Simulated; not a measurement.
Computed with DFT PBE, scalar-relativistic, plane waves, PAW. All cells share a 420 eV cutoff and Γ-centred k meshes spaced at most about 0.3 Å⁻¹ (2π included). No spin polarisation in the final relaxations.

All energies are static (0 K, no zero-point motion).

Two forms of MgCdTe2 were relaxed alike.

A.

```yaml
crystal:
  lattice:
    - [4.64969, 0.00000, 0.00000]
    - [0.00000, 4.64969, 0.00000]
    - [0.00000, 0.00000, 6.53785]
  atoms:
    - { symbol: Mg, position: [0.50000, 0.50000, 0.50000] }
    - { symbol: Cd, position: [0.00000, 0.00000, 0.00000] }
    - { symbol: Te, position: [0.00000, 0.50000, 0.25608] }
    - { symbol: Te, position: [0.50000, 0.00000, 0.74392] }
```

B.

```yaml
crystal:
  lattice:
    - [2.32299, 1.34118, 7.55904]
    - [-2.32299, 1.34118, 7.55904]
    - [0.00000, -2.68236, 7.55904]
  atoms:
    - { symbol: Mg, position: [0.50085, 0.50085, 0.50085] }
    - { symbol: Cd, position: [0.99949, 0.99949, 0.99949] }
    - { symbol: Te, position: [0.87318, 0.87318, 0.87318] }
    - { symbol: Te, position: [0.37648, 0.37648, 0.37648] }
```

Problem. Which arrangement of the elements on these sites is preferred, and by what margin?

Solution. They are level within the accuracy (under 1 meV/atom apart). The two share one framework of sites and differ in which element sits where. A has Mg and Cd ordered on zinc blende sites, space group P-4m2 (No. 115), 35.3 Å³/atom and a gap of 1.38 eV on its mesh; B has Mg and Cd ordered on zinc blende sites, space group R3m (No. 160), 35.3 Å³/atom and a gap of 1.24 eV. Counting Te atoms around Cd and Mg (those within 1.25 times the shortest such distance or 1.15 times the sum of covalent radii, 1.27 where that leaves under three), A and B both have Mg 4, Cd 4. Origin: A is a Materials Project cell, relaxed; B is a Materials Project cell, relaxed.

Spin–orbit coupling, which can matter for Te, is left out. Kohn–Sham gaps at this level usually fall short of measured ones. The missing spin–orbit coupling can work the other way here.

Run times: of two of the runs behind this (PBE cell relaxation; inputs of 4 atoms), the shorter took 81 s of wall time and the longer 89 s, on one thread of Intel Xeon Platinum 8375C (Ice Lake). Launch command: `dft run input.yaml --threads 1 --pin off --max-ram 2560MiB --backend cpu --events-out ev --progress --plain --runs-dir out`. The hosts were shared, so the times are rough. The program was a development build.
